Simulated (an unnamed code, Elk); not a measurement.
ThPb$_{3}$: computed DOS

```
CELL_PARAMETERS angstrom
4.85500 0.00000 0.00000
0.00000 4.85500 0.00000
0.00000 0.00000 4.85500
ATOMIC_POSITIONS crystal
Th 0.00000 0.00000 0.00000
Pb 0.00000 0.50000 0.50000
Pb 0.50000 0.00000 0.50000
Pb 0.50000 0.50000 0.00000
```

The cell is COD entry 2310897, as deposited and not checked against the literature; nothing was relaxed.

Spin–orbit coupling is left out, though it moves levels of the heavy atoms by tenths of an eV or more.

Computed with DFT, PBE, all-electron APW+lo, Dirac cores, scalar-relativistic bands in Elk 11.2.3 with local patches.

The runs use a Γ-centred 6×6×6 k mesh, Fermi–Dirac smearing of 0.0544 eV, R·Kmax = 8 on the mean sphere radius, lmax = 10, no spin polarisation; local orbitals for empty d or f shells were added to the species files; the unnamed code's LAPW agrees with Elk's plain run of this crystal in finding no gap (where the two part, Elk's levels and gaps are left out).

States per eV and cell, averaged over 0.4 eV, from -11.7 to 6.6 eV, with energies (bin centres) from the Fermi level; empty bins are left out. The partial columns, the largest 3 alone, are parts inside the muffin-tin spheres by angular momentum, or the part between the spheres (interstitial), summed over atoms of an element.

```tsv
E (eV)	total	interstitial	Th f	Pb p
-11.6	0.02	0.01	0.00	0.00
-11.2	0.21	0.07	0.00	0.00
-10.8	0.47	0.16	0.00	0.01
-10.4	0.76	0.24	0.00	0.02
-10.1	1.16	0.36	0.00	0.03
-9.7	1.33	0.40	0.00	0.04
-9.3	0.99	0.29	0.00	0.03
-8.9	1.01	0.28	0.00	0.03
-8.5	2.53	0.65	0.00	0.06
-8.1	2.73	0.67	0.01	0.06
-7.7	1.75	0.41	0.01	0.05
-7.4	1.57	0.34	0.01	0.03
-7.0	0.91	0.18	0.01	0.01
-6.6	0.12	0.02	0.00	0.00
-4.7	0.01	0.01	0.00	0.00
-4.3	0.31	0.16	0.00	0.11
-3.9	1.50	0.76	0.01	0.53
-3.5	1.52	0.75	0.02	0.52
-3.1	1.72	0.83	0.02	0.61
-2.7	3.04	1.45	0.03	1.09
-2.3	4.07	1.92	0.05	1.38
-2.0	3.28	1.52	0.06	1.03
-1.6	2.00	0.88	0.06	0.64
-1.2	2.59	1.08	0.12	0.85
-0.8	1.55	0.62	0.14	0.48
-0.4	2.49	0.96	0.32	0.71
0.0	2.63	0.96	0.49	0.71
0.4	3.05	1.04	0.70	0.76
0.7	3.00	0.91	0.90	0.61
1.1	4.51	1.13	2.04	0.54
1.5	13.16	2.13	9.02	0.37
1.9	14.17	1.90	10.31	0.24
2.3	8.83	1.56	4.69	0.45
2.7	6.22	1.47	2.14	0.79
3.1	3.22	0.92	0.58	0.48
3.4	2.43	0.79	0.28	0.51
3.8	3.13	1.07	0.36	0.80
4.2	2.52	0.88	0.24	0.87
4.6	3.50	1.26	0.29	1.16
5.0	3.47	1.19	0.30	1.15
5.4	2.22	0.75	0.16	0.79
5.8	1.81	0.59	0.12	0.61
6.1	2.30	0.67	0.16	0.78
6.5	2.95	0.79	0.15	1.03
```

Problem. Which of the resolved shells contributes most within 0.3 eV of the Fermi level?

Solution. Pb p, with 26 % of all states there; Th f follows with 20 %.

Wall time of the runs with 4 atoms in the input: unnamed code, 1.8 min on one thread (processor not recorded). Some hosts were shared, so the times are rough. The unnamed code was a development build.
